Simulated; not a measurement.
AgI: single point with PBE

AgI:

```
CELL_PARAMETERS angstrom
0.00000 3.08450 3.08450
3.08450 0.00000 3.08450
3.08450 3.08450 0.00000
ATOMIC_POSITIONS crystal
I 0.49025 0.50137 0.50431
Ag 0.01585 0.99614 0.99429
```

The cell comes from a database or a generator and needn't be the stable form of this composition.

The cell isn't the ideal one: atoms moved at random, drawn with an rms of 0.05 Å.

- Program: an electronic-structure code
- Task: single point
- Functional: PBE
- Potentials or basis: built-in PAW
- Cutoff: 420 eV (not typed: the program's choice for these potentials)
- k mesh: 8 × 8 × 8
- Occupations: fermi-dirac, width 0.05 eV
- Spin: no spin polarisation

```json
{"Pressure": "-0.1 GPa", "Largest force": "0.044 eV/Å", "Band gap on the k mesh": "0.74 eV, indirect (least direct gap 2.24 eV)"}
```

Forces on the atoms (eV/Å):
```
I   -0.022  0.022  0.030
Ag   0.022 -0.022 -0.030
```

Levels at points of the mesh, in eV from the valence-band top:
| k point | band 16 | band 17 | band 18 | band 19 | band 20 | band 21 |
| --- | --- | --- | --- | --- | --- | --- |
| (0.00, 0.00, 0.00) | -1.26 | -1.26 | -1.25 | 0.99 | 8.14 | 8.19 |
| (0.00, 0.00, -0.50) | -2.55 | -0.02 | -0.01 | 3.44 | 5.43 | 5.43 |
| (0.00, -0.50, 0.00) | -2.55 | -0.02 | -0.01 | 3.44 | 5.43 | 5.43 |
| (0.00, -0.50, -0.50) | -2.63 | -2.30 | -2.29 | 0.74 | 5.64 | 9.20 |
| (-0.50, 0.00, 0.00) | -2.54 | 0.00 | 0.00 | 3.43 | 5.42 | 5.42 |
| (-0.50, 0.00, -0.50) | -2.63 | -2.30 | -2.29 | 0.74 | 5.64 | 9.20 |
| (-0.50, -0.50, 0.00) | -2.64 | -2.30 | -2.29 | 0.74 | 5.65 | 9.21 |
| (-0.50, -0.50, -0.50) | -2.55 | -0.02 | -0.01 | 3.44 | 5.43 | 5.43 |

It took 22 s on 1 thread of Arm Neoverse V2 (shared host), peak memory 0.57 GiB.

Caveat: spin-orbit coupling is left out, which moves the levels of the heavy elements. A k mesh can miss the band edges.
